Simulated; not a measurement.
# Hf₂Si (I4/mcm)

Level of theory: DFT PBE, scalar-relativistic, plane waves, PAW.

Plane waves to 420 eV, a k mesh through Γ of 10×10×10 on the computed 6-atom cell and Gaussian smearing (0.10 eV); no spin polarisation.

The structure is relaxed at this level of theory with its symmetry kept. Whether it is the stable form of this composition wasn't checked.

```
Hf Si
1.0
    -3.29188    3.29188    2.59658
     3.29188   -3.29188    2.59658
     3.29188    3.29188   -2.59658
Hf Si
4 2
Direct
  0.84310 0.65690 0.50000
  0.34310 0.84310 0.18621
  0.15690 0.34310 0.50000
  0.65690 0.15690 0.81379
  0.75000 0.75000 0.00000
  0.25000 0.25000 0.00000
```

- Space group: I4/mcm (No. 140)
- Volume per atom: 18.76 Å³
- Formation energy from the elements' standard states (uncorrected): -0.740 eV/atom
- Kohn–Sham band gap: none (metal)
- Density of states at the Fermi level: 2.77 states/eV per cell
- Löwdin character within 0.5 eV of the Fermi level: Hf 5d 83 %, Si 3p 7 %, unprojected 4 %
- Bader charges (e): Hf (4 in the cell) 0.76, Si (2 in the cell) -1.52

Spin-orbit coupling is left out, which matters for the bands of heavy elements.

Time and hardware: 3 timed runs behind this (inputs of 2 to 6 atoms) took 1.4 s to 2.6 min of wall time each, on one thread of AMD EPYC 7R13 (Zen 3), where recorded. Of these: PBE single point, 2.6 min. Some hosts were shared, and the program was a development build.
